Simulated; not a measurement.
Crystal: SrMn2P2.

```
Sr Mn P
1.0
     3.85173    0.00000    0.00000
    -1.92586    3.33569    0.00000
     0.00000    0.00000    7.12575
Sr Mn P
1 2 2
Direct
  0.00000 0.00000 0.00000
  0.33333 0.66667 0.61223
  0.66667 0.33333 0.38777
  0.33333 0.66667 0.29406
  0.66667 0.33333 0.70594
```

The cell is a database's computed one.

```yaml
Program: an electronic-structure code
Task: relaxation of cell and atoms
Functional: PBEsol
Dispersion: D3(BJ)
Potentials_or_basis: built-in PAW
Cutoff: "420 eV (not typed: the program's choice for these potentials)"
k_mesh: 8 × 8 × 4
Occupations: fermi-dirac, width 0.05 eV
Spin: collinear spin, ferromagnetic start
Starting_moments: "[0.0, 4.0, 4.0, 0.0, 0.0] μB"
```

At the start: volume 18.31 Å³/atom.

Where does the relaxation end?

It ends after 6 steps and the volume is 16.76 Å³/atom (-8.4 %); space group P-3m1 (No. 164, to 0.05 Å); moment 3.39 μB per cell.

Step by step:
| step | energy change (eV) | largest force (eV/Å) | volume (Å³) |
| --- | --- | --- | --- |
| 1 | 0.0000 | 0.2695 | 91.55 |
| 2 | -0.1517 | 0.6690 | 84.09 |
| 3 | -0.2077 | 0.1307 | 83.56 |
| 4 | -0.2093 | 0.0235 | 83.90 |
| 5 | -0.2094 | 0.0064 | 83.82 |
| 6 | -0.2085 | 0.0065 | 83.82 |

Final structure:
```
Sr Mn P
1.0
     3.72631    0.00000    0.00000
    -1.86315    3.22708    0.00000
     0.00000    0.00000    6.97017
Sr Mn P
1 2 2
Direct
  0.00000 0.00000 0.00000
  0.33333 0.66667 0.61125
  0.66667 0.33333 0.38875
  0.33333 0.66667 0.29308
  0.66667 0.33333 0.70692
```

Caveat: the plane-wave basis is chosen anew once the cell has moved, so the energies of steps on either side of that aren't comparable; only a ferromagnetic start was run, and an antiferromagnetic order may lie lower in energy; the PAW data sets come from PBE, with cores solved anew for the run's functional, which leaves a small shift of forces and pressure.

The PBEsol+D3(BJ) cell relaxation behind this (5 atoms in its input) needed 2.3 min of wall time on 2 threads of AMD EPYC 7571, with a peak memory of 0.56 GiB. Command: `dft run input.yaml --threads 2 --pin off --max-ram 5632MiB --backend cpu --events-out ev --progress --plain --runs-dir out`. The host was shared, and the program was a development build.
